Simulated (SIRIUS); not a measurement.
# HfTe2 under changes of volume

One of the cells (32.358 Å³/atom); the others are scaled copies at fixed shape and fractional positions:

```
CELL_PARAMETERS angstrom
3.99240 0.00000 0.00000
-1.99620 3.45752 0.00000
0.00000 0.00000 7.03236
ATOMIC_POSITIONS crystal
Hf 0.00000 0.00000 0.00000
Te 0.66667 0.33333 0.75270
Te 0.33333 0.66667 0.24730
```

The cell is a database's computed one.

```yaml
Program: SIRIUS 7.12.0
Functional: PBEsol
Potentials_or_basis: PseudoDojo 0.4.1 PBEsol standard (scalar relativistic)
Cutoff: 1102 eV
Density_cutoff: 4408 eV
k_mesh: 8 × 8 × 4
Occupations: fermi-dirac, width 0.05 eV
Spin: no spin polarisation
```

```tsv
volume (Å³/atom)	energy over the lowest point (meV/atom)	pressure (GPa)	largest force (eV/Å)
30.416	?	?	?
31.063	0.00	0.5	0.435
31.711	0.33	-0.7	0.208
32.358	5.68	-1.9	0.004
33.005	15.57	-3.0	0.201
33.652	29.53	-3.9	0.385
34.299	47.13	-4.8	0.557
```

**Question.** What does the run at 30.416 Å³/atom give?

**Answer.** Energy over the lowest point 5.21 meV/atom; pressure 2.0 GPa; largest force 0.680 eV/Å.

Worked out: A Birch-Murnaghan fit of order 3 (a polynomial in V^(-2/3)) to the other rows has its minimum at 31.34 Å³/atom with B0 = V·E''(V) = 64 GPa and B' = 4.2 at fixed shape and positions, which overstates the stiffness. It gives 5.29 meV/atom at 30.416 Å³/atom, against the run's 5.21, and -dE/dV = 2.1 GPa, against 2.0.

Energies are extrapolated to zero smearing.

Caveats: this functional lacks dispersion, which binds the layers, so the pressure and a relaxed spacing across them are unreliable.

Run times: 7 timed runs behind this (PBEsol single point; inputs of 3 atoms) took 80 to 99 s of wall time each (median 82 s), on 4 threads of Intel Xeon Platinum 8259CL (Skylake/Cascade Lake). The hosts were shared with other jobs, which can slow a run.
